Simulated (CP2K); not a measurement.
**InRh under changes of volume**

One of the cells (16.323 Å³/atom); the others are scaled copies at fixed shape and fractional positions:

```
CELL_PARAMETERS angstrom
3.19600 0.00000 0.00000
0.00000 3.19600 0.00000
0.00000 0.00000 3.19600
ATOMIC_POSITIONS crystal
In 0.50000 0.50000 0.50000
Rh 0.00000 0.00000 0.00000
```

```yaml
Program: CP2K 2026.2
Functional: r2SCAN
Potentials_or_basis: POTENTIAL_UZH In GTH-SCAN-q13, Rh GTH-SCAN-q17; TZVP-MOLOPT-SCAN-GTH basis
Density_cutoff: 9184 eV
k_mesh: 8 × 8 × 8
Occupations: fermi-dirac, width 0.05 eV
Spin: no spin polarisation
```

```csv
volume (Å³/atom),energy over the lowest point (meV/atom),pressure (GPa)
15.343,?,?
15.670,58.12,15.8
15.996,30.85,11.1
16.323,12.74,6.8
16.649,2.78,3.1
16.976,0.00,-0.3
17.302,3.70,-3.2
```

**Question.** What does the run at 15.343 Å³/atom give?

**Answer.** Energy over the lowest point 95.71 meV/atom; pressure 21.2 GPa.

Worked out: A Birch-Murnaghan fit of order 3 (a polynomial in V^(-2/3)) to the other rows has its minimum at 16.95 Å³/atom with B0 = V·E''(V) = 165 GPa and B' = 5.2. It gives 95.79 meV/atom at 15.343 Å³/atom, against the run's 95.71, and -dE/dV = 21.2 GPa, against 21.2.

Energies are extrapolated to zero smearing.

Caveats: the basis of atomic orbitals isn't converged, which shifts pressures, moduli and gaps.

Cost: 7 timed runs behind this (r2SCAN single point; inputs of 2 atoms) took 2.1 to 3.3 min of wall time each (median 2.9 min), on one thread of Intel Xeon 6975P-C (Granite Rapids). Launch command: `OMP_NUM_THREADS=1 cp2k.psmp -i inrh_eos.inp -o inrh_eos.out`. The hosts were shared with other jobs.
